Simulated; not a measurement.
**C with a defect (N on a C site): a single-point run**

Wanted: field gradients for C with a defect (N on a C site).

The COD entry's cell or inner coordinates are ideal or old and differ from later refinements, so a difference from it is no clean test against experiment.

Program: an electronic-structure code. Level of theory: Kohn-Sham DFT, with the functional, basis and potentials that each input names (as first typed). These are calculated values, not measurements.

## (1) The starting structure

The structure is trigonal, space group P3m1 (No. 156). The conventional cell has a = 7.410 Å, b = 7.410 Å, c = 6.790 Å, α = 90.00°, β = 90.00°, γ = 120.00°. Around N (site symmetry 3m) lie 3 C at 1.43 Å. C (site symmetry 1) has 3 C at 1.43 Å as nearest neighbours. Around C (site symmetry 3m) lie 3 C at 1.43 Å. Only part of the 14 independent sites is listed.

Structure file:

```cif
data_structure
_symmetry_space_group_name_H-M 'P3m1'
_symmetry_Int_Tables_number 156
_cell_length_a 7.4100
_cell_length_b 7.4100
_cell_length_c 6.7900
_cell_angle_alpha 90.000
_cell_angle_beta 90.000
_cell_angle_gamma 120.000
_cell_volume 322.88
loop_
_atom_site_label
_atom_site_type_symbol
_atom_site_symmetry_multiplicity
_atom_site_Wyckoff_symbol
_atom_site_fract_x
_atom_site_fract_y
_atom_site_fract_z
_atom_site_occupancy
N1 N 1 a 0.00000 0.00000 0.00000 1
C1 C 6 e 0.00000 0.33333 0.00000 1
C2 C 1 b 0.33333 0.66667 0.00000 1
C3 C 1 c 0.66667 0.33333 0.00000 1
C4 C 1 a 0.00000 0.00000 0.50000 1
C5 C 6 e 0.00000 0.33333 0.50000 1
C6 C 1 b 0.33333 0.66667 0.50000 1
C7 C 1 c 0.66667 0.33333 0.50000 1
C8 C 3 d 0.11111 0.22222 0.00500 1
C9 C 3 d 0.11111 0.55556 0.00500 1
C10 C 3 d 0.44444 0.22222 0.00500 1
C11 C 3 d 0.22222 0.11111 0.50500 1
C12 C 3 d 0.22222 0.44444 0.50500 1
C13 C 3 d 0.55556 0.11111 0.50500 1
```

## (2) Input and run

input.yaml reads:

```yaml
crystal:
  lattice:
    - [7.41, 0.0, 0.0]
    - [-3.705, 6.4172482419, 0.0]
    - [0.0, 0.0, 6.79]
  atoms:
    - { symbol: "N", position: [0.0, 0.0, 0.0], spin: 1.0 }
    - { symbol: C, position: [0.0, 0.3333333333, 0.0] }
    - { symbol: C, position: [0.0, 0.6666666667, 0.0] }
    - { symbol: C, position: [0.3333333333, 0.0, 0.0] }
    - { symbol: C, position: [0.3333333333, 0.3333333333, 0.0] }
    - { symbol: C, position: [0.3333333333, 0.6666666667, 0.0] }
    - { symbol: C, position: [0.6666666667, 0.0, 0.0] }
    - { symbol: C, position: [0.6666666667, 0.3333333333, 0.0] }
    - { symbol: C, position: [0.6666666667, 0.6666666667, 0.0] }
    - { symbol: C, position: [0.0, 0.0, 0.5] }
    - { symbol: C, position: [0.0, 0.3333333333, 0.5] }
    - { symbol: C, position: [0.0, 0.6666666667, 0.5] }
    - { symbol: C, position: [0.3333333333, 0.0, 0.5] }
    - { symbol: C, position: [0.3333333333, 0.3333333333, 0.5] }
    - { symbol: C, position: [0.3333333333, 0.6666666667, 0.5] }
    - { symbol: C, position: [0.6666666667, 0.0, 0.5] }
    - { symbol: C, position: [0.6666666667, 0.3333333333, 0.5] }
    - { symbol: C, position: [0.6666666667, 0.6666666667, 0.5] }
    - { symbol: C, position: [0.1111111111, 0.2222222222, 0.005] }
    - { symbol: C, position: [0.1111111111, 0.5555555556, 0.005] }
    - { symbol: C, position: [0.1111111111, 0.8888888889, 0.005] }
    - { symbol: C, position: [0.4444444444, 0.2222222222, 0.005] }
    - { symbol: C, position: [0.4444444444, 0.5555555556, 0.005] }
    - { symbol: C, position: [0.4444444444, 0.8888888889, 0.005] }
    - { symbol: C, position: [0.7777777778, 0.2222222222, 0.005] }
    - { symbol: C, position: [0.7777777778, 0.5555555556, 0.005] }
    - { symbol: C, position: [0.7777777778, 0.8888888889, 0.005] }
    - { symbol: C, position: [0.2222222222, 0.1111111111, 0.505] }
    - { symbol: C, position: [0.2222222222, 0.4444444444, 0.505] }
    - { symbol: C, position: [0.2222222222, 0.7777777778, 0.505] }
    - { symbol: C, position: [0.5555555556, 0.1111111111, 0.505] }
    - { symbol: C, position: [0.5555555556, 0.4444444444, 0.505] }
    - { symbol: C, position: [0.5555555556, 0.7777777778, 0.505] }
    - { symbol: C, position: [0.8888888889, 0.1111111111, 0.505] }
    - { symbol: C, position: [0.8888888889, 0.4444444444, 0.505] }
    - { symbol: C, position: [0.8888888889, 0.7777777778, 0.505] }
magnetization:
  spin_polarized: true
kpoints:
  mp_grid: { grid: [3, 3, 3] }
scf:
  occupations: { method: fermi_dirac, width: 0.01 }
  max_iter: 100
hamiltonian:
  xc: pbe
  pseudopotentials: { kind: paw }
  hubbard: { sites: [{ species: "N", l: p, u_eff: 20.0 }] }
output:
  forces: true
  stress: true
  populations: true
  efg:
    quadrupole_moments_barn: { "N": 0.02044 }
    contact_densities: true
```

The run is started by

```bash
dft run input.yaml --threads 1 --pin off --max-ram 3072MiB --backend cpu --events-out ev --progress --plain --runs-dir out
```

What happens when this is run?

The run converged and reported no error, with warnings (filled band counts differ across k points). That alone doesn't make the input a sound one.

In the input, hamiltonian.hubbard.sites is [{species: N, l: p, u_eff: 20.0}]. The U is far outside the few eV that correlated shells need; it reshapes the shell's occupations.

To check: delete hamiltonian.hubbard.sites.

Timing: of two timed runs behind this (inputs of 36 atoms), the shorter took 99 s of wall time and the longer 2.8 min, on one thread of Arm Neoverse V2. The hosts were shared with other jobs. The program was a development build.
